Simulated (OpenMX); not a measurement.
# Ge (P6_3/mmc) in OpenMX: reference runs, part 2 of 2

OpenMX 3.8.5. Earlier steps stand in the parts before.

## Step 3: Single point, PBE (atoms moved at random, drawn with an rms of 0.05 Å)

Input file Ge.dat:

```
System.CurrrentDirectory             ./
System.Name                          Ge
DATA.PATH                            ./DFT_DATA13
level.of.stdout                      1
level.of.fileout                     0
Species.Number                       1
<Definition.of.Atomic.Species
  Ge  Ge7.0-s3p2d2           Ge_PBE13
Definition.of.Atomic.Species>

Atoms.Number                         4
Atoms.SpeciesAndCoordinates.Unit     FRAC
<Atoms.SpeciesAndCoordinates
    1  Ge    0.3280340000    0.6648870000    0.9395880000   2.000  2.000
    2  Ge    0.6776310000    0.3391870000    0.4332960000   2.000  2.000
    3  Ge    0.3436270000    0.6705210000    0.5672550000   2.000  2.000
    4  Ge    0.6731280000    0.3269050000    0.0611730000   2.000  2.000
Atoms.SpeciesAndCoordinates>

Atoms.UnitVectors.Unit               Ang
<Atoms.UnitVectors
     3.9975858431    0.0000000000    0.0000000000
    -1.9987929216    3.4620108940    0.0000000000
     0.0000000000    0.0000000000    6.5993779500
Atoms.UnitVectors>

scf.XcType                           GGA-PBE
scf.SpinPolarization                 off
scf.ElectronicTemperature            580.226
scf.energycutoff                     300.0
scf.maxIter                          100
scf.EigenvalueSolver                 band
scf.Kgrid                            9 9 5
scf.Mixing.Type                      rmm-diisk
scf.Init.Mixing.Weight               0.05
scf.Min.Mixing.Weight                0.001
scf.Max.Mixing.Weight                0.3
scf.Mixing.History                   25
scf.Mixing.StartPulay                8
scf.criterion                        1.0e-8
scf.stress.tensor                    on
MD.Type                              nomd
```

Potentials or basis: OpenMX 2013 PBE set, Ge7.0-s3p2d2, grid cutoff 300 Ry.

On the command line:

```console
> openmx Ge.dat -nt 1 > Ge.std
```

Ge.out:

```text
Required cutoff energy (Ryd) for 3D-grids = 300.0000
      Used cutoff energy (Ryd) for 3D-grids = 298.8479, 298.8479, 310.9511
  Num. of grids of a-, b-, and c-axes = 36, 36, 70

  Num.Grid1.    36
  Num.Grid2.    36
  Num.Grid3.    70

  Cell_Volume =    616.347639808836 (Bohr^3)
  GridVol     =      0.006793955465 (Bohr^3)
  Cell vectors (bohr) of the grid cell (gtv)
    gtv_a =  0.209842829424,  0.000000000000,  0.000000000000
    gtv_b = -0.104921414715,  0.181729221087,  0.000000000000
    gtv_c =  0.000000000000,  0.000000000000,  0.178157371722
    |gtv_a| =  0.209842829424
    |gtv_b| =  0.209842829429
    |gtv_c| =  0.178157371722

***********************************************************

***********************************************************
                  SCF history at MD= 1
***********************************************************

   SCF=   1  NormRD=  1.000000000000  Uele= -6.013567221212
   SCF=   2  NormRD=  0.584488225257  Uele= -6.007248426695
   SCF=   3  NormRD=  0.543858599982  Uele= -6.000648449285
   SCF=   4  NormRD=  0.394527792795  Uele= -5.975424722026
   SCF=   5  NormRD=  0.286413675507  Uele= -5.955948160835
   SCF=   6  NormRD=  0.208161469957  Uele= -5.941078097948
   SCF=   7  NormRD=  0.151498668546  Uele= -5.929788239112
   SCF=   8  NormRD=  0.110434009236  Uele= -5.921238191637
   SCF=   9  NormRD=  0.005404566560  Uele= -5.896311745413
   SCF=  10  NormRD=  0.002270785553  Uele= -5.894208485496
   SCF=  11  NormRD=  0.000266228611  Uele= -5.894194798526
   SCF=  12  NormRD=  0.000053987326  Uele= -5.894307663585
   SCF=  13  NormRD=  0.000011097742  Uele= -5.894329422175
   SCF=  14  NormRD=  0.000007710759  Uele= -5.894330674116
   SCF=  15  NormRD=  0.000000630827  Uele= -5.894331867593
   SCF=  16  NormRD=  0.000000158924  Uele= -5.894331818502
   SCF=  17  NormRD=  0.000000033046  Uele= -5.894331765527
   SCF=  18  NormRD=  0.000000008097  Uele= -5.894331758229

***********************************************************
        Total energy (Hartree) at MD = 1
***********************************************************

  Uele.         -5.894331758229

  Ukin.          5.758996448725
  UH0.        -253.606297897432
  UH1.           0.016311235161
  Una.          -7.517197385703
  Unl.           2.444667917724
  Uxc0.         -5.098404283371
  Uxc1.         -5.098404283371
  Ucore.       242.525682193881
  Uhub.          0.000000000000
  Ucs.           0.000000000000
  Uzs.           0.000000000000
  Uzo.           0.000000000000
  Uef.           0.000000000000
  UvdW           0.000000000000
  Utot.        -20.574646054387

  Note:
[... 19 lines left out ...]
  (see also PRB 72, 045121(2005) for the energy contributions)

  Chemical potential (Hartree)      -0.156451198864

***********************************************************
           Eigenvalues (Hartree) of SCF KS-eq.
***********************************************************

   Chemical Potential (Hatree) =  -0.15645119886354
   Number of States            =  15.99999999999997
   Eigenvalues
              Up-spin           Down-spin

   kloop=0
   k1=  -0.44444 k2=  -0.44445 k3=  -0.40000

    1   -0.54318417895105  -0.54318417895105
    2   -0.52271677401695  -0.52271677401695
    3   -0.45567603229646  -0.45567603229646
    4   -0.43620572854368  -0.43620572854368
    5   -0.29114675790200  -0.29114675790200
    6   -0.26810359935301  -0.26810359935301
    7   -0.25824627906921  -0.25824627906921
    8   -0.23304325424916  -0.23304325424916
    9   -0.13162221263635  -0.13162221263635
   10   -0.10599538089647  -0.10599538089647
   11   -0.06285388148875  -0.06285388148875
   12   -0.04623164291578  -0.04623164291578
   13    0.01265700188479   0.01265700188479
   14    0.07669191485216   0.07669191485216
   [... 62 higher levels ...]
[... 4 lines left out ...]
    1   -0.55319288572332  -0.55319288572332
    2   -0.50568068103197  -0.50568068103197
    3   -0.46910744103912  -0.46910744103912
    4   -0.41535118725528  -0.41535118725528
    5   -0.31606714297854  -0.31606714297854
    6   -0.28485275732352  -0.28485275732352
    7   -0.25067042138914  -0.25067042138914
    8   -0.24304944868296  -0.24304944868296
    9   -0.10553779079398  -0.10553779079398
   10   -0.10016069261816  -0.10016069261816
   11   -0.03821471574675  -0.03821471574675
   12   -0.01900251329387  -0.01900251329387
   13   -0.00584977501196  -0.00584977501196
   14    0.06075255518586   0.06075255518586
   [... 62 higher levels ...]

   [... 200 further k-points ...]

   kloop=202
   k1=   0.00000 k2=  -0.00000 k3=   0.00000

    1   -0.62846534186348  -0.62846534186348
    2   -0.55382972188229  -0.55382972188229
    3   -0.44233300261286  -0.44233300261286
    4   -0.21855725439005  -0.21855725439005
    5   -0.21024428494515  -0.21024428494515
    6   -0.16768975593217  -0.16768975593217
    7   -0.16218020786572  -0.16218020786572
    8   -0.15766380148048  -0.15766380148048
    9   -0.15521647776597  -0.15521647776597
   10   -0.14856294431145  -0.14856294431145
   11   -0.07904791904603  -0.07904791904603
   12   -0.07079237453450  -0.07079237453450
   13   -0.05320823362894  -0.05320823362894
   14    0.00907755687767   0.00907755687767
   [... 62 higher levels ...]

***********************************************************
                   Mulliken populations
***********************************************************

  Total spin moment (muB)   0.000000000

                    Up spin      Down spin     Sum           Diff
      1   Ge      1.998714848  1.998714848   3.997429696   0.000000000
      2   Ge      2.001306087  2.001306087   4.002612174   0.000000000
      3   Ge      2.001168722  2.001168722   4.002337444   0.000000000
      4   Ge      1.998810343  1.998810343   3.997620686   0.000000000

 Sum of MulP: up   =     8.00000 down          =     8.00000
              total=    16.00000 ideal(neutral)=    16.00000

  Decomposed Mulliken populations

    1   Ge          Up spin      Down spin     Sum           Diff
            multiple
  s           0    0.801514813  0.801514813   1.603029626   0.000000000
   sum over m      0.801514813  0.801514813   1.603029626   0.000000000
  s           1    0.018657553  0.018657553   0.037315105   0.000000000
   sum over m      0.018657553  0.018657553   0.037315105   0.000000000
  s           2   -0.003564690 -0.003564690  -0.007129381   0.000000000
   sum over m     -0.003564690 -0.003564690  -0.007129381   0.000000000
   sum over m+mul  0.816607675  0.816607675   1.633215351   0.000000000
  px          0    0.371212844  0.371212844   0.742425687   0.000000000
  py          0    0.369509218  0.369509218   0.739018437   0.000000000
  pz          0    0.375744313  0.375744313   0.751488626   0.000000000
   sum over m      1.116466375  1.116466375   2.232932750   0.000000000
  px          1   -0.004038295 -0.004038295  -0.008076589   0.000000000
  py          1   -0.003760377 -0.003760377  -0.007520754   0.000000000
  pz          1   -0.005079129 -0.005079129  -0.010158259   0.000000000
   sum over m     -0.012877801 -0.012877801  -0.025755602   0.000000000
   sum over m+mul  1.103588574  1.103588574   2.207177148   0.000000000
  d3z^2-r^2   0    0.019256612  0.019256612   0.038513224   0.000000000
  dx^2-y^2    0    0.020274126  0.020274126   0.040548252   0.000000000
  dxy         0    0.020115889  0.020115889   0.040231777   0.000000000
  dxz         0    0.020982920  0.020982920   0.041965841   0.000000000
  dyz         0    0.020735460  0.020735460   0.041470919   0.000000000
   sum over m      0.101365007  0.101365007   0.202730014   0.000000000
  d3z^2-r^2   1   -0.006200454 -0.006200454  -0.012400907   0.000000000
  dx^2-y^2    1   -0.004210261 -0.004210261  -0.008420521   0.000000000
  dxy         1   -0.004373113 -0.004373113  -0.008746226   0.000000000
  dxz         1   -0.004041320 -0.004041320  -0.008082639   0.000000000
  dyz         1   -0.004021262 -0.004021262  -0.008042523   0.000000000
[... 76 lines left out ...]
  px          0    0.370920275  0.370920275   0.741840550   0.000000000
  py          0    0.369797415  0.369797415   0.739594831   0.000000000
  pz          0    0.375712167  0.375712167   0.751424334   0.000000000
   sum over m      1.116429857  1.116429857   2.232859714   0.000000000
  px          1   -0.004110638 -0.004110638  -0.008221276   0.000000000
  py          1   -0.003664361 -0.003664361  -0.007328721   0.000000000
  pz          1   -0.005033506 -0.005033506  -0.010067012   0.000000000
   sum over m     -0.012808505 -0.012808505  -0.025617009   0.000000000
   sum over m+mul  1.103621352  1.103621352   2.207242705   0.000000000
  d3z^2-r^2   0    0.019287688  0.019287688   0.038575377   0.000000000
  dx^2-y^2    0    0.020326135  0.020326135   0.040652269   0.000000000
  dxy         0    0.020100896  0.020100896   0.040201791   0.000000000
  dxz         0    0.020666598  0.020666598   0.041333197   0.000000000
  dyz         0    0.021101651  0.021101651   0.042203301   0.000000000
   sum over m      0.101482968  0.101482968   0.202965935   0.000000000
  d3z^2-r^2   1   -0.006185412 -0.006185412  -0.012370824   0.000000000
  dx^2-y^2    1   -0.004232227 -0.004232227  -0.008464455   0.000000000
  dxy         1   -0.004340610 -0.004340610  -0.008681220   0.000000000
  dxz         1   -0.004001151 -0.004001151  -0.008002303   0.000000000
  dyz         1   -0.004058160 -0.004058160  -0.008116321   0.000000000
   sum over m     -0.022817561 -0.022817561  -0.045635122   0.000000000
   sum over m+mul  0.078665407  0.078665407   0.157330813   0.000000000

***********************************************************
       xyz-coordinates (Ang) and forces (Hartree/Bohr)
***********************************************************

<coordinates.forces
  4
    1    Ge    -0.01763   2.30185   6.20070   0.012879638432 -0.003003941338 -0.003137153059
    2    Ge     2.03092   1.17427   2.85948   0.000845214749 -0.001808691032  0.007613306537
    3    Ge     0.03345   2.32135   3.74353  -0.001061167012  0.001501261645 -0.007350888924
    4    Ge     2.03747   1.13175   0.40370  -0.012662096900  0.003304142846  0.002872562426
coordinates.forces>

***********************************************************
       Fractional coordinates of the final structure
***********************************************************

     1     Ge     0.32803400000000   0.66488700000000   0.93958800000000
     2     Ge     0.67763100000000   0.33918700000000   0.43329600000000
     3     Ge     0.34362700000000   0.67052100000000   0.56725500000000
     4     Ge     0.67312800000000   0.32690500000000   0.06117300000000
```

What came out:

- Free energy: -559.8661 eV
- Pressure: 4.8 GPa
- Largest force: 0.699 eV/Å
- Band gap on the k mesh: 0.06 eV, indirect (least direct gap 0.07 eV)

Forces on the atoms (eV/Å):
```
Ge   0.662 -0.154 -0.161
Ge   0.043 -0.093  0.391
Ge  -0.055  0.077 -0.378
Ge  -0.651  0.170  0.148
```

Caveat: an odd mesh through Γ misses points on the zone boundary, where band edges often lie; the basis of atomic orbitals isn't converged, which shifts pressures, moduli and gaps.
